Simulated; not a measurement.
SiRu:

```
Ru Si
1.0
     2.91612    0.00000    0.00000
     0.00000    2.91612    0.00000
     0.00000    0.00000    2.91612
Ru Si
1 1
Direct
  0.00000 0.00000 0.00000
  0.50000 0.50000 0.50000
```

The cell comes from a database or a generator and needn't be the stable form of this composition.

```yaml
Program: an electronic-structure code
Task: relaxation of cell and atoms
Functional: HSE06
Potentials_or_basis: built-in PAW
Cutoff: "420 eV (not typed: the program's choice for these potentials)"
k_mesh: 5 × 5 × 5
Occupations: fermi-dirac, width 0.05 eV
Spin: no spin polarisation
```

At the start: volume 12.40 Å³/atom.

Task: Where does the relaxation end?

Result: It ends after 4 steps and the volume is 12.21 Å³/atom (-1.5 %); space group Pm-3m (No. 221, to 0.05 Å).

Step by step:
| step | energy change (eV) | largest force (eV/Å) | volume (Å³) |
| --- | --- | --- | --- |
| 1 | 0.0000 | 0.0000 | 24.80 |
| 2 | -0.0050 | 0.0000 | 24.34 |
| 3 | -0.0053 | 0.0000 | 24.43 |
| 4 | -0.0051 | 0.0000 | 24.43 |

Final structure:
```
CELL_PARAMETERS angstrom
2.90154 0.00000 0.00000
0.00000 2.90154 0.00000
0.00000 0.00000 2.90154
ATOMIC_POSITIONS crystal
Ru 0.00000 0.00000 0.00000
Si 0.50000 0.50000 0.50000
```

Caveat: the k mesh is coarse (spacing up to 0.43 Å⁻¹), so the values aren't converged, least of all with exact exchange; the plane-wave basis is chosen anew once the cell has moved, so the energies of steps on either side of that aren't comparable; the PAW data sets come from PBE, with cores solved anew for the run's functional, which leaves a small shift of forces and pressure.

Cost: the HSE06 cell relaxation behind this (2 atoms in its input) took 92 s (wall time) on one NVIDIA H100 GPU, with 2 threads of AMD EPYC 7R13 (Zen 3). The host was shared, and the program was a development build.
